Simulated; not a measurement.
Input and command of a calculation (plane waves; scalar-relativistic PAW potentials unless the input names others):

```yaml
crystal:
  lattice:
    - [4.0053318651, 0.0, 0.0]
    - [-2.0026659326, 3.4687191457, 0.0]
    - [0.0, 0.0, 6.8742245181]
  atoms:
    - { symbol: Si, position: [0.3333333333, 0.6666666667, 0.0629309399] }
    - { symbol: Si, position: [0.6666666667, 0.3333333333, 0.5629309399] }
    - { symbol: Si, position: [0.3333333333, 0.6666666667, 0.4370690601] }
    - { symbol: Si, position: [0.6666666667, 0.3333333333, 0.9370690601] }
basis:
  ecutwfc: 420
kpoints:
  mp_grid: { grid: [12, 11, 7] }
hamiltonian:
  xc: pbe
scf:
  occupations: { method: gaussian, width: 0.05 }
  max_iter: 60
output:
  forces: true
  eigenvalues: true
  stress: true
```

```bash
dft run input.yaml --threads 2 --pin off --max-ram 5120MiB --backend cpu --events-out ev --progress --plain --runs-dir out
```

Abridged log:
```
Warning: crystal.symmetry: narrowed to the stabiliser of the k-point mesh — unitary ops 24 → 4; excluded 20 operations that carry a point of the 12×11×7 mesh (shift [0, 0, 0]) off the mesh (the run samples exactly the mesh kpoints.mp_grid names, as under crystal.symmetry.detect: false, and its converged state has the mesh's symmetry, not the crystal's; ε∞, the Born charges and the force constants of a linear response (`dielectric:` by the response, `phonons.method: dfpt`) are averaged over those of the crystal's operations that the state keeps within a tolerance, where `mesh_tensors`, `unavera ...
Basis set: ecut = 420 eV, 1883 PW (Γ), exchange–correlation on 54×54×96 points (8 copies of the dense FFT grid, shifted against one another)
Bands: 12, of which v1, the nominal top of the filled ones, is band 8 counted from 1 (7 counted from 0)
Symmetry: 4 space group operations
k-points: 268 of 924
SCF iter   1: F=—  HF=-2542.675825 eV  |F-HF|=—  |Δ(HF+E_count)|=         —  Δρ=1.77e-3  dr2=3.73e-3  ethr=1.77e-3  ⟨swp⟩=6.4  Hψ=23449  notcnv=0
SCF iter   2: F=—  HF=-2542.675598 eV  |F-HF|=—  |Δ(HF+E_count)|=   2.28e-4  Δρ=6.75e-4  dr2=4.28e-4  ethr=2.33e-5  ⟨swp⟩=2.6  Hψ=7087  notcnv=0
SCF iter   3: F=—  HF=-2542.675640 eV  |F-HF|=—  |Δ(HF+E_count)|=   4.20e-5  Δρ=1.18e-4  dr2=8.35e-6  ethr=2.68e-6  ⟨swp⟩=2.4  Hψ=5261  notcnv=0
SCF iter   4: F=—  HF=-2542.675659 eV  |F-HF|=—  |Δ(HF+E_count)|=   1.93e-5  Δρ=9.33e-6  dr2=7.93e-8  ethr=5.22e-8  ⟨swp⟩=2.4  Hψ=5227  notcnv=0
SCF iter   5: F=-2542.675659 eV  HF=-2542.675659 eV  |F-HF|=1.14e-9  |Δ(HF+E_count)|=   7.71e-8  Δρ=1.73e-6  dr2=3.65e-9  ethr=4.96e-10  ⟨swp⟩=2.1  Hψ=5322  notcnv=0
SCF iter   6: F=-2542.675659 eV  HF=-2542.675659 eV  |F-HF|=9.37e-11  |Δ(HF+E_count)|=   1.99e-9  Δρ=2.86e-7  dr2=9.96e-11  ethr=2.28e-11  ⟨swp⟩=2.0  Hψ=10886  notcnv=0
SCF 1 converged in 6 iterations: F = -2542.675659 eV  dr2 = 9.96e-11
SCF converged after 6 iterations
Free energy (F): -2542.675659 eV
Harris-Foulkes:  -2542.675659 eV  (|F-HF|=9.37e-11)
Internal energy: -2542.675659 eV  (E = F + TS)
E sigma→0 (E₀):  -2542.675659 eV
Fermi energy:    5.018980 eV
--- Forces (eV/Å), atoms counted from 1 ---
  atom   1  Si    -0.00000672    -0.00002618     0.06062103
  atom   2  Si     0.00000672     0.00002618     0.06062103
  atom   3  Si    -0.00000672    -0.00002618    -0.06062103
  atom   4  Si     0.00000672     0.00002618    -0.06062103
--- Stress (GPa, compression-positive) ---
       -7.995234      -0.001844       0.000000
       -0.001844      -7.993529       0.000000
        0.000000       0.000000     -12.904576
  P = ⅓ Tr σ = -9.6311 GPa (-96.311 kbar)
```

One setting here is unusual or wrong in general: a mesh that breaks the symmetry (kpoints.mp_grid.grid: [12, 12, 6] → [12, 11, 7]). For this cell it did little harm to the result: the run converged in 6 SCF iterations (reference: 6) with an energy at zero smearing 0.01 meV/atom below the reference's, pressure -9.63 GPa, largest force 0.061 eV/Å, gap on the mesh 0.65 eV. The program drops the symmetry operations that the mesh breaks, which leaves more k-points to solve, 268 here. A reference run from the same start on usual settings converged with pressure -9.63 GPa, largest force 0.061 eV/Å, gap on the mesh 0.63 eV.

The run took 11 s on 2 threads of Intel(R) Xeon(R) Processor @ 2.70GHz (shared host), peak memory 0.56 GiB.